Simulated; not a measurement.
# HgPd (Potarite) (P1): convergence with k mesh

Aim: find how far k mesh must go before the results for HgPd (Potarite) settle, at PBEsol. This setting moves, with any that are tied to it; all else stays.

Everything below comes from runs of the program. Logs are shortened: lines on timing, memory, paths and dates and some standing lists are left out, and cuts for length are marked.

## Step 1: The cell of the first run

The typed cell holds 2 atoms: a = 3.026 Å, b = 3.026 Å, c = 3.702 Å, α = 90.00°, β = 90.00°, γ = 90.00°.

The cell isn't the ideal one: atoms moved at random, drawn with an rms of 0.05 Å.

## Step 2: With k mesh 3 × 3 × 2

Contents of input.yaml:

```yaml
crystal:
  lattice:
    - [3.026, 0.0, 0.0]
    - [0.0, 3.026, 0.0]
    - [0.0, 0.0, 3.702]
  atoms:
    - { symbol: Hg, position: [0.009398, -0.002393, 0.007293] }
    - { symbol: Pd, position: [0.510489, 0.507948, 0.490876] }
hamiltonian:
  xc: pbesol
  pseudopotentials: { kind: paw }
kpoints:
  mp_grid: { grid: [3, 3, 2] }
scf:
  occupations: { method: gaussian, width: 0.05 }
output:
  forces: true
  stress: true
  eigenvalues: true
```

Potentials or basis: built-in PAW.

Started as:

```sh
> dft run input.yaml --threads 2 --pin off --max-ram 5632MiB --backend cpu --events-out ev --progress --plain --runs-dir out
```

The program printed:

```text
Warning: RAYON_NUM_THREADS=2 ignored (pool sized by the plan → 2); use --threads N
Engine: dft, aarch64-unknown-linux-gnu
Pseudopotentials: kind: paw
Pseudopotential: Hg, paw, valence charge 20, recommended cutoff 420 eV (normal), Hg.paw
Pseudopotential: Pd, paw, valence charge 18, recommended cutoff 420 eV (normal), Pd.paw
Functional definition: PBEsol
  exchange = pbesol_x
  correlation = pbesol_c
Crystal: 2 atoms, lattice volume = 33.898 Å³
Basis set: ecut = 420 eV, 629 PW (Γ), exchange–correlation on 48×48×50 points (8 copies of the dense FFT grid, shifted against one another)
Bands: 23, of which v1, the nominal top of the filled ones, is band 19 counted from 1 (18 counted from 0)
Symmetry: 1 space group operations
Space group: P1 (ITA 1), of the structure as read, at distance tolerance 3.2e-5 Å
k-points: 10 of 18 (time reversal used)
Non-local potential: Hg, projectors of the file, l = 0: 3, l = 1: 2, l = 2: 2, l = 3: 1
Non-local potential: Pd, projectors of the file, l = 0: 2, l = 1: 2, l = 2: 2, l = 3: 1
PAW form: soft (Blöchl's): semilocal exchange-correlation on the pseudo side does not see the compensation charge
PAW frozen core: Hg, regenerated for the run's functional, and the local potential with it (the file was generated under x = pbe(κ = 0.804, μ = 0.2195149727645171), c = pbe(β = 0.06672455060314922))
PAW frozen core: Pd, regenerated for the run's functional, and the local potential with it (the file was generated under x = pbe(κ = 0.804, μ = 0.2195149727645171), c = pbe(β = 0.06672455060314922))
PAW one-centre angular grid: Hg, 590 points (default); XC on 64 Gauss nodes
PAW one-centre angular grid: Pd, 590 points (default); XC on 64 Gauss nodes
Initial density: superposition of atomic densities (neutral atoms: chi_scale 0, normalization atom), corrected by the library's trained network
Initial wavefunctions: pseudopotential atomic-orbital guess
Functional: x = pbesol(κ = 0.804, μ = 0.12345679012345678), c = pbesol(β = 0.046)
SCF iter   1: F=—  HF=-20575.398819 eV  |F-HF|=—  |Δ(HF+E_count)|=         —  Δρ=9.84e-3  dr2=3.21e-2  ethr=1.77e-3  ⟨swp⟩=5.7  Hψ=949  notcnv=0
preconditioner: auto → none  [insulator: Δε(μ)=1.899 eV  Ē_g=11.631 eV  σ=0.050 eV  W_gap=0.75  n_scr=14 (ndim 8)  ℏωp=29.9 eV  f_vac=0.000  D(μ)=3.99/eV (n_scr^D=56)  ε∞_Penn≈7.6]
SCF iter   2: F=—  HF=-20575.390395 eV  |F-HF|=—  |Δ(HF+E_count)|=   8.42e-3  Δρ=2.06e-3  dr2=8.06e-4  ethr=8.44e-5  ⟨swp⟩=2.1  Hψ=432  notcnv=0  defer=2
SCF iter   3: F=—  HF=-20575.390241 eV  |F-HF|=—  |Δ(HF+E_count)|=   1.54e-4  Δρ=7.00e-4  dr2=8.68e-5  ethr=2.12e-6  ⟨swp⟩=2.6  Hψ=405  notcnv=0  defer=2
SCF iter   4: F=—  HF=-20575.390213 eV  |F-HF|=—  |Δ(HF+E_count)|=   2.83e-5  Δρ=1.09e-4  dr2=3.49e-6  ethr=2.28e-7  ⟨swp⟩=2.6  Hψ=418  notcnv=0  defer=2
SCF iter   5: F=—  HF=-20575.390213 eV  |F-HF|=—  |Δ(HF+E_count)|=   8.41e-8  Δρ=2.60e-5  dr2=1.59e-7  ethr=9.19e-9  ⟨swp⟩=2.0  Hψ=333  notcnv=0  defer=2
SCF iter   6: F=-20575.390213 eV  HF=-20575.390213 eV  |F-HF|=1.83e-8  |Δ(HF+E_count)|=   1.55e-8  Δρ=9.27e-6  dr2=3.00e-8  ethr=2.63e-10  ⟨swp⟩=4.6  Hψ=784  notcnv=0
SCF 1 converged in 6 iterations: F = -20575.390213 eV  dr2 = 3.00e-8
SCF converged after 6 iterations
Free energy (F): -20575.390213 eV
Harris-Foulkes:  -20575.390213 eV  (|F-HF|=1.83e-8)
Internal energy: -20575.385220 eV  (E = F + TS)
E sigma→0 (E₀):  -20575.387716 eV
Entropy (-TS):   -0.004993 eV (-2.497 meV/atom)
Fermi energy:    18.466855 eV
--- Per-component energies (eV) ---
  E_band       = -447.211055
  E_kinetic    = 1118.541422
  E_local      = -3917.971217  (includes V_loc(G=0)·N_el)
  E_nonlocal   = 295.764299
  E_hartree    = 1651.340532
  E_xc         = -387.442322
  E_vxc        = -474.008095  (∫ρ·V_xc dr)
  E_paw        = -13485.246784  (= ΣΔE_a)
  E_vpaw       = -772.220871  (= ΣTr[D̂ρ^β])
  E_aug_tail   = 0.001118  (compensation charges beyond the density's cutoff)
  E_ewald      = -5851.003443
  E_core_change = 0.631175  (= ΣΔE_core)
  E_smearing   = -0.004993  (= −TS)
  E_closure    = 0.000000  (closes the sum)
  Σ components = -20575.390213   (vs F -20575.390213, Δ=0.00e0)
--- Forces (eV/Å), atoms counted from 1 ---
  atom   1  Hg     0.01484885     0.14024627    -0.41690626
  atom   2  Pd    -0.01484901    -0.14024667     0.41700408
  max |Σ_I F_I| component: 9.78e-5 eV/Å
--- Stress (GPa, compression-positive) ---
       -3.499110       0.007933      -0.025146
        0.007933      -3.540654      -0.237427
       -0.025146      -0.237427       1.377481
  P = ⅓ Tr σ = -1.8874 GPa (-18.874 kbar)
--- Band table (eV; the first three rows and the last of 10) ---
  k-point 0: bands = ["-95.7702", "-64.5043", "-44.1624", "-44.1624", "-44.1008", "-30.3130", "-30.2295", "-30.2291", "9.7595", "10.9027", "11.2725", "12.5382", "12.5403", "12.9844", "16.2665", "16.8667", "18.1023", "18.1050", "18.2636", "22.1914", "27.6229", "27.6298", "27.9926"]
  k-point 1: bands = ["-95.7702", "-64.5042", "-44.1622", "-44.1622", "-44.1028", "-30.3215", "-30.2296", "-30.2293", "10.8734", "11.1198", "12.6535", "12.6543", "13.0713", "13.6833", "14.1497", "15.8258", "17.2212", "17.2237", "17.7404", "18.0883", "32.2242", "32.2493", "33.6050"]
  k-point 2: bands = ["-95.7694", "-64.5006", "-44.1950", "-44.1599", "-44.0980", "-30.3087", "-30.2889", "-30.2251", "11.0429", "11.8487", "12.0488", "12.5288", "12.6188", "12.7812", "16.2380", "16.4557", "17.0400", "17.4090", "17.7733", "21.1092", "26.5821", "28.7298", "31.4056"]
  k-point 9: bands = ["-95.7685", "-64.4968", "-44.1925", "-44.1922", "-44.0978", "-30.3097", "-30.2831", "-30.2827", "11.6236", "11.6675", "11.8914", "12.6885", "12.9249", "14.3518", "15.7884", "16.3309", "17.7154", "17.9429", "20.3206", "21.3909", "24.5243", "26.2081", "27.4101"]
```

It took 0.6 s on 2 threads of Arm Neoverse V2, shared host; peak memory 0.27 GiB.

Results:

```yaml
Free_energy: -20575.3902 eV
Pressure: -1.9 GPa
Largest_force: 0.440 eV/Å
Band_gap_on_the_k_mesh: none (metal or under the smearing width)
```

## Step 3: With k mesh 3 × 3 × 3

Changes to input.yaml since step 2:

```diff
@@ -12,3 +12,3 @@
 kpoints:
-  mp_grid: { grid: [3, 3, 2] }
+  mp_grid: { grid: [3, 3, 3] }
 scf:
```

Potentials or basis: built-in PAW.

Started as:

```sh
> dft run input.yaml --threads 2 --pin off --max-ram 5632MiB --backend cpu --events-out ev --progress --plain --runs-dir out
```

It took 0.71 s on 2 threads of Arm Neoverse V2, shared host; peak memory 0.28 GiB.

What came out:

```yaml
Free_energy: -20575.2099 eV
Pressure: 1.3 GPa
Largest_force: 0.460 eV/Å
Band_gap_on_the_k_mesh: none (metal or under the smearing width)
```

## Step 4: With k mesh 4 × 4 × 4

Changes to input.yaml since step 3:

```diff
@@ -12,3 +12,3 @@
 kpoints:
-  mp_grid: { grid: [3, 3, 3] }
+  mp_grid: { grid: [4, 4, 4] }
 scf:
```

Started as:

```sh
> dft run input.yaml --threads 2 --pin off --max-ram 5632MiB --backend cpu --events-out ev --progress --plain --runs-dir out
```

Run time: 1.4 s. Hardware: 2 threads of Arm Neoverse V2, shared host; peak memory 0.3 GiB.

Results:

| Quantity | Value |
| --- | --- |
| Free energy | -20575.0782 eV |
| Pressure | -0.3 GPa |
| Largest force | 0.455 eV/Å |
| Band gap on the k mesh | none (metal or under the smearing width) |

## Step 5: With k mesh 5 × 5 × 4

Changes to input.yaml since step 4:

```diff
@@ -12,3 +12,3 @@
 kpoints:
-  mp_grid: { grid: [4, 4, 4] }
+  mp_grid: { grid: [5, 5, 4] }
 scf:
```

Started as:

```sh
> dft run input.yaml --threads 2 --pin off --max-ram 5632MiB --backend cpu --events-out ev --progress --plain --runs-dir out
```

It took 1.7 s on 2 threads of Arm Neoverse V2, shared host; peak memory 0.32 GiB.

Results:

```
Free energy            : -20575.1866 eV
Pressure               : 0.2 GPa
Largest force          : 0.453 eV/Å
Band gap on the k mesh : none (metal or under the smearing width)
```

## Step 6: With k mesh 6 × 6 × 5

Changes to input.yaml since step 5:

```diff
@@ -12,3 +12,3 @@
 kpoints:
-  mp_grid: { grid: [5, 5, 4] }
+  mp_grid: { grid: [6, 6, 5] }
 scf:
```

Potentials or basis: built-in PAW.

Started as:

```sh
> dft run input.yaml --threads 2 --pin off --max-ram 5632MiB --backend cpu --events-out ev --progress --plain --runs-dir out
```

Run time: 2.5 s. Hardware: 2 threads of Arm Neoverse V2, shared host; peak memory 0.35 GiB.

The run converged. Its results:

```yaml
Free_energy: -20575.1434 eV
Pressure: 0.0 GPa
Largest_force: 0.453 eV/Å
Band_gap_on_the_k_mesh: none (metal or under the smearing width)
```

## Step 7: With k mesh 8 × 8 × 7

Changes to input.yaml since step 6:

```diff
@@ -12,3 +12,3 @@
 kpoints:
-  mp_grid: { grid: [6, 6, 5] }
+  mp_grid: { grid: [8, 8, 7] }
 scf:
```

Started as:

```sh
> dft run input.yaml --threads 2 --pin off --max-ram 5632MiB --backend cpu --events-out ev --progress --plain --runs-dir out
```

Run time: 6.1 s. Hardware: 2 threads of Arm Neoverse V2, shared host; peak memory 0.44 GiB.

It converged, with:

```
Free energy            : -20575.1401 eV
Pressure               : 0.2 GPa
Largest force          : 0.464 eV/Å
Band gap on the k mesh : none (metal or under the smearing width)
```

## Step 8: With k mesh 10 × 10 × 8

Changes to input.yaml since step 7:

```diff
@@ -12,3 +12,3 @@
 kpoints:
-  mp_grid: { grid: [8, 8, 7] }
+  mp_grid: { grid: [10, 10, 8] }
 scf:
```

Started as:

```sh
> dft run input.yaml --threads 2 --pin off --max-ram 5632MiB --backend cpu --events-out ev --progress --plain --runs-dir out
```

It took 10 s on 2 threads of Arm Neoverse V2, shared host; peak memory 0.55 GiB.

It converged, with:

| Quantity | Value |
| --- | --- |
| Free energy | -20575.1520 eV |
| Pressure | 0.4 GPa |
| Largest force | 0.459 eV/Å |
| Band gap on the k mesh | none (metal or under the smearing width) |

## Step 9: With k mesh 12 × 12 × 10

Changes to input.yaml since step 8:

```diff
@@ -12,3 +12,3 @@
 kpoints:
-  mp_grid: { grid: [10, 10, 8] }
+  mp_grid: { grid: [12, 12, 10] }
 scf:
```

Potentials or basis: built-in PAW.

Started as:

```sh
> dft run input.yaml --threads 2 --pin off --max-ram 5632MiB --backend cpu --events-out ev --progress --plain --runs-dir out
```

It took 19 s on 2 threads of Arm Neoverse V2, shared host; peak memory 0.75 GiB.

Results (log left out):

* Free energy: -20575.1538 eV
* Pressure: 0.3 GPa
* Largest force: 0.459 eV/Å
* Band gap on the k mesh: none (metal or under the smearing width)

## Step 10: With k mesh 14 × 14 × 12

Changes to input.yaml since step 9:

```diff
@@ -12,3 +12,3 @@
 kpoints:
-  mp_grid: { grid: [12, 12, 10] }
+  mp_grid: { grid: [14, 14, 12] }
 scf:
```

Started as:

```sh
> dft run input.yaml --threads 2 --pin off --max-ram 5632MiB --backend cpu --events-out ev --progress --plain --runs-dir out
```

Run time: 33 s. Hardware: 2 threads of Arm Neoverse V2, shared host; peak memory 1 GiB.

The run converged. Its results:

```yaml
Free_energy: -20575.1513 eV
Pressure: 0.3 GPa
Largest_force: 0.458 eV/Å
Band_gap_on_the_k_mesh: none (metal or under the smearing width)
```

## Step 11: Result

```tsv
k mesh	energy less the tightest run, at zero smearing (meV/atom)	pressure (GPa)	largest force (eV/Å)	SCF cycles	CPU time (s)	peak memory (GiB)
3 × 3 × 2	-118.36	-1.89	0.440	6	1.1	0.27
3 × 3 × 3	-27.77	1.27	0.460	6	1.3	0.28
4 × 4 × 4	37.22	-0.31	0.455	7	2.6	0.3
5 × 5 × 4	-16.99	0.17	0.453	7	3.2	0.32
6 × 6 × 5	3.95	0.04	0.453	6	4.9	0.35
8 × 8 × 7	5.96	0.15	0.464	6	12	0.44
10 × 10 × 8	-0.31	0.38	0.459	6	20	0.55
12 × 12 × 10	-1.32	0.32	0.459	6	38	0.75
14 × 14 × 12	0.00	0.32	0.458	7	65	1
```

Against the tightest run, the pressure stays within 0.1 GPa from 10 × 10 × 8 on; the largest force stays within 0.005 eV/Å from 10 × 10 × 8 on. Not settled before the last step: the energy (to 1 meV/atom). Meshes of other sizes hit other points, so gaps and Fermi surfaces needn't settle smoothly. The tightest run that finished is the yardstick and may itself not be fully converged.

Caveats: the PAW data sets come from PBE, with cores solved anew for the run's functional, which leaves a small shift of forces and pressure.
